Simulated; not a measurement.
Rough cost of magnetic runs on NiCl2 (R-3m), 2 threads of Intel(R) Xeon(R) Platinum 8488C (Sapphire Rapids), on a shared host.

```yaml
crystal:
  lattice:
    - [1.77150, 1.02278, 5.77833]
    - [-1.77150, 1.02278, 5.77833]
    - [0.00000, -2.04555, 5.77833]
  atoms:
    - { symbol: Ni, position: [0.00000, 0.00000, 0.00000] }
    - { symbol: Cl, position: [0.25000, 0.25000, 0.25000] }
    - { symbol: Cl, position: [0.75000, 0.75000, 0.75000] }
```

```tsv
run	functional, mesh	k points solved	bands	iterations	wall time (s)	peak memory (GiB)
PAW: spin–orbit coupling, moments along [100]	PBE, 10×10×10	282	40	20	100	1.3
PAW: spin–orbit coupling, moments along [001]	PBE, 10×10×10	116	40	20	45	0.82
AE-PAW: anisotropy by the force theorem	PBE, 10×10×10	116	21	15	190	2.7
PAW: anisotropy by the force theorem	PBE, 10×10×10	116	21	19	72	1.4
PAW: collinear moments without spin–orbit coupling	PBE, 10×10×10	116	21	24	17	0.55
```
